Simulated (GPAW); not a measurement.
# Ru (P6_3/mmc) in GPAW: settings compared, part 3 of 3

GPAW 26.7.0. Earlier steps stand in the parts before.

### Step 5. Single point, PBE

run.py

```python
from ase import Atoms
from ase.dft.bandgap import bandgap
from ase.io import write
from ase.units import GPa
from gpaw import GPAW, PW

atoms = Atoms(['Ru', 'Ru'],
              cell=[[2.7058, 0.0, 0.0],
                    [-1.3529, 2.3432915376, 0.0],
                    [0.0, 0.0, 4.2819]],
              scaled_positions=[[0.6666666667, 0.3333333333, 0.75],
                                [0.3333333333, 0.6666666667, 0.25]],
              pbc=True)

calc = GPAW(mode=PW(600),
            xc='PBE',
            kpts={'size': (3, 3, 2), 'gamma': True},
            occupations={'name': 'fermi-dirac', 'width': 0.05},
            nbands=29,
            convergence={'density': 1e-05, 'energy': 1e-05},
            maxiter=50,
            txt='gpaw.txt')
atoms.calc = calc
energy = atoms.get_potential_energy()
forces = atoms.get_forces()
stress = atoms.get_stress()
calc.write('gs.gpw')
write('result.traj', atoms)
print(f'Energy: {energy:.6f} eV')
print('Forces (eV/A):')
print(forces.round(4))
print('Stress (GPa):', (stress / GPa).round(3))
print('Fermi level:', round(calc.get_fermi_level(), 4), 'eV')
print(f'Gap: {bandgap(calc)[0]:.4f} eV, direct: {bandgap(calc, direct=True)[0]:.4f} eV')
```

Potentials or basis: GPAW PAW data sets (gpaw-data 1.2.1), pw.

On the command line:

```
$ OMP_NUM_THREADS=1 python run.py
```

gpaw.txt:

```text
__  _  _
 | _ |_)|_||  |
 |__||  | ||/\| - 26.7.0

Input parameters:
  mode=PW(ecut=600.0),
  convergence={'density': 1e-05, 'energy': 1e-05},
  kpts=MonkhorstPack(size=(3, 3, 2), gamma=True),
  maxiter=50,
  nbands=29,
  occupations=Occupations(name='fermi-dirac', width=0.05),
  xc=XC(name='PBE')

Diagonalizing LCAO Hamiltonian
Converting LCAO to pw mode

          Ru

        Ru

Atoms  # Å, Bohr magnetons
|   | symbol |         x |        y |        z |    initial magnetic moments |
|---|--------|-----------|----------|----------|-----------------------------|
| 0 |     Ru |  1.352900 | 0.781097 | 3.211425 | ( 0.0000,  0.0000,  0.0000) |
| 1 |     Ru | -0.000000 | 1.562194 | 1.070475 | ( 0.0000,  0.0000,  0.0000) |

Unit cell  # Å
| periodic |         x |        y |        z |  lengths |     angles |
|----------|-----------|----------|----------|----------|------------|
|      yes |  2.705800 | 0.000000 | 0.000000 | 2.705800 |  90.000000 |
|      yes | -1.352900 | 2.343292 | 0.000000 | 2.705800 |  90.000000 |
|      yes |  0.000000 | 0.000000 | 4.281900 | 4.281900 | 120.000000 |

Number of symmetries: 12
Symmetry operations  # r_c * U_cc + t_c -> r_c
|    | kind |            matrix            |
|----|------|------------------------------|
|  0 |  σ   |  1, 1, 0,  0,-1, 0,  0, 0, 1 |
|  1 |  S6  |  1, 1, 0, -1, 0, 0,  0, 0,-1 |
|  2 |  E   |  1, 0, 0,  0, 1, 0,  0, 0, 1 |
|  3 |  C2  |  1, 0, 0, -1,-1, 0,  0, 0,-1 |
|  4 |  C2  |  0, 1, 0,  1, 0, 0,  0, 0,-1 |
|  5 |  C3  |  0, 1, 0, -1,-1, 0,  0, 0, 1 |
|  6 |  S6  |  0,-1, 0,  1, 1, 0,  0, 0,-1 |
|  7 |  σ   |  0,-1, 0, -1, 0, 0,  0, 0, 1 |
|  8 |  σ   | -1, 0, 0,  1, 1, 0,  0, 0, 1 |
|  9 |  i   | -1, 0, 0,  0,-1, 0,  0, 0,-1 |
| 10 |  C3  | -1,-1, 0,  1, 0, 0,  0, 0, 1 |
| 11 |  C2  | -1,-1, 0,  0, 1, 0,  0, 0,-1 |

BZ-sampling:
  Number of BZ points: 18
  Number of IBZ points: 6

  Monkhorst-Pack size: [3, 3, 2]
  Monkhorst-Pack shift: [0.0, 0.0, 0.25]

K-points  # in reciprocal-cell coordinates
|   |                                coordinates |     weight |
|---|--------------------------------------------|------------|
| 0 | (  0.00000000,   0.00000000,   0.00000000) | 0.05555556 |
| 1 | (  0.00000000,   0.00000000,   0.50000000) | 0.05555556 |
| 2 | (  0.33333333,   0.00000000,   0.00000000) | 0.33333333 |
| 3 | (  0.33333333,   0.00000000,   0.50000000) | 0.33333333 |
| 4 | (  0.33333333,   0.33333333,   0.00000000) | 0.11111111 |
| 5 | (  0.33333333,   0.33333333,   0.50000000) | 0.11111111 |

Plane wave coefficients: 929
Cutoff: 600.0 eV

Spin-components: 1 (collinear spins)
Bands:           29
Projectors:      12
Spin-degeneracy: 2
Datatype:        complex128

Parallelization:
  kpt:    1
  domain: 1
  band:   1

Density:
  Valence electrons: 32.0
  Components: 1
  Grid points: [16 16 25]
  Charge: 0.0  # |e|

Potential:
  Grid points: [16 16 25]

species:
  Ru:
    name:    Ruthenium
    Z:       44.0
    valence: 16
    core:    28
    charge:  0.0  # [|e|]
    compensation charges:
      type: gauss
      rc: 0.39  # [Å]
      lmax: 2
    cutoffs:
      filter: 2.16  # [Å]
      core: 1.30  # [Å]
    projectors
    | kind |    occ | energy [eV] | rcut [Å] |
    |------|--------|-------------|----------|
    |   4s |  2.000 |     -76.316 |    1.281 |
    |   5s |  1.000 |      -4.236 |    1.281 |
    |   4p |  6.000 |     -46.423 |    1.286 |
    |   5p |  0.000 |      -0.913 |    1.286 |
    |   4d |  7.000 |      -5.203 |    1.254 |
    |    d |        |      22.008 |    1.254 |

    Using partial waves for Ru as LCAO basis

Reference energy: -246490.249966  # eV

eigensolver:
  PPCG
  Converge bands: occupied
  niter=2

density mixing:
  MSR1-Mixer
  Pratt-step length: 0.05
  Maximum mixing coefficient: 0.75
  Old densities: 10
  SVD Regularization: 0.005
  Good broyden scale: 1.0
  Trust region scale: 1.0
  Backstep threshold: 4.0
  History deletion threshold: 6.0
  Fourier metric: weight=20.0, sigma=0.015

occupation numbers:
  Fermi-Dirac:
    width: 0.0500  # eV

poisson solver:
  ecut: 4800.0  # eV

xc functional:
  name: PBE with 2 nearest neighbor stencil

convergence criteria:
- Maximum integral of absolute [dens]ity change: 1e-05 electrons / valence electron
- Maximum [total energy] change in last 3 cyles: 1e-05 eV / valence electron
- Maximum integral of absolute [eigenst]ate change: 4e-08 eV^2 / valence electron
maximum number of iterations: 50

SCF iterations
|iter     | |      energy | eigst |  dens |
|---------|-|-------------|-------|-------|
|iter:   1| |  -19.661115 | +0.18 |       |
|iter:   2| |  -19.305570 | -2.66 | -1.06 |
|iter:   3| |  -18.028299 | -1.63 | -1.10 |
|iter:   4| |  -18.022324 | -3.63 | -2.11 |
|iter:   5| |  -18.020931 | -3.93 | -2.35 |
|iter:   6| |  -18.020952 | -6.19 | -3.54 |
|iter:   7| |  -18.020957c| -6.89 | -3.90 |
|iter:   8| |  -18.020957c| -8.20c| -4.56 |
|iter:   9| |  -18.020957c| -8.36c| -5.11c|

Converged in 9 steps
Energy contributions relative to reference atoms: (reference = -246490.249966)

Energy contributions:
  Kinetic:           0.573230
  Coulomb:          -6.826781
  Zero:             -0.356964
  External:          0.000000
  Xc:              -11.400703
  Entropy:          -0.019475
  Spinorbit:         0.000000
  ----------------------------
  Free energy:     -18.030694
  Extrapolated:    -18.020957

dipole moment: (0.000000, 0.000000, 0.000001)  # |e|*Ang

Fermi level: 13.896
Eigenvalues  # (at kpt = [0.000, 0.000, 0.000])
| band index |      eig [eV] | occ [0-2] |
|------------|---------------|-----------|
|          0 |       -59.682 |     2.000 |
|        ... |               |           |
|          9 |         7.277 |     2.000 |
|         10 |        10.871 |     2.000 |
|         11 |        10.871 |     2.000 |
|         12 |        11.007 |     2.000 |
|         13 |        11.548 |     2.000 |
|         14 |        11.548 |     2.000 |
[... 8 lines left out ...]
|         23 |        31.973 |     0.000 |
|         24 |        36.802 |     0.000 |
|        ... |               |           |
|         28 |        38.479 |     0.000 |

No gap
No difference between direct/indirect transitions

Forces  # eV/Ang
|        x |        y |        z |
|----------|----------|----------|
| -0.00000 | -0.00000 |  0.00011 |  # Ru   0
|  0.00000 |  0.00000 | -0.00011 |  # Ru   1

Stress tensor  # eV/Ang^3
|         x |         y |        z |
|-----------|-----------|----------|
| -0.188686 | -0.000000 | 0.000000 |
|  0.000000 | -0.188686 | 0.000000 |
|  0.000000 |  0.000000 | 0.146700 |

# Writing to gs.gpw (mode='')
```

It took 4.5 s on 1 thread of Intel Xeon Platinum 8488C (Sapphire Rapids), shared host; peak memory 0.14 GiB.

The run converged, but some of its settings lie outside the range that counts as converged, so its numbers aren't taken as properties of the crystal.

What came out:

| Item | Value |
| --- | --- |
| Free energy | -18.0307 eV |
| Pressure | 12.3 GPa |
| Band gap on the k mesh | none (metal or under the smearing width) |

Caveat: the k mesh is coarse (spacing up to 0.89 Å⁻¹), so the values aren't converged.

### Step 6. The reference run

An earlier run on the cell as given: functional PBEsol; potentials or basis PAW data sets generated in the run's folder for this functional; cutoff 600 eV; basis pw; k mesh 11 × 11 × 6; occupations fermi-dirac, width 0.05 eV; no spin polarisation.

* Pressure: -7.0 GPa
* Band gap on the k mesh: none (metal or under the smearing width)

### Step 7. Summary

```csv
task,level,potentials or basis,cell,k mesh,optimizer,fmax,max steps,target pressure,gap on the mesh (eV),pressure (GPa),relaxed volume (Å³/atom)
relaxation of cell and atoms,PBEsol,"PAW data sets generated in the run's folder for this functional, pw",relaxed to 30 GPa,8 × 8 × 5,BFGS,0.02 eV/Å,60,30 GPa,none,30.0,-
relaxation of cell and atoms,M06-L,"GPAW PAW data sets (gpaw-data 1.2.1), pw",relaxed,8 × 8 × 5,LBFGS,0.02 eV/Å,60,-,none,0.0,13.20
relaxation of cell and atoms,PBEint,"PAW data sets generated in the run's folder for this functional, pw",relaxed,8 × 8 × 5,BFGS,0.05 eV/Å,60,-,none,0.1,13.35
single point,PBEsol,"PAW data sets generated in the run's folder for this functional, pw",as given,11 × 11 × 6,-,-,-,-,none,-7.0,-
```

Alike in all rows: no spin polarisation; cutoff (eV) 600; smearing fermi-dirac 0.05 eV.

Caveats: the real-space grid changes only in steps as the cell moves (some runs); the PAW data sets were made with another functional, which shifts forces and pressure a little (some runs).

Absolute energies hang on the potentials; compare differences alone.
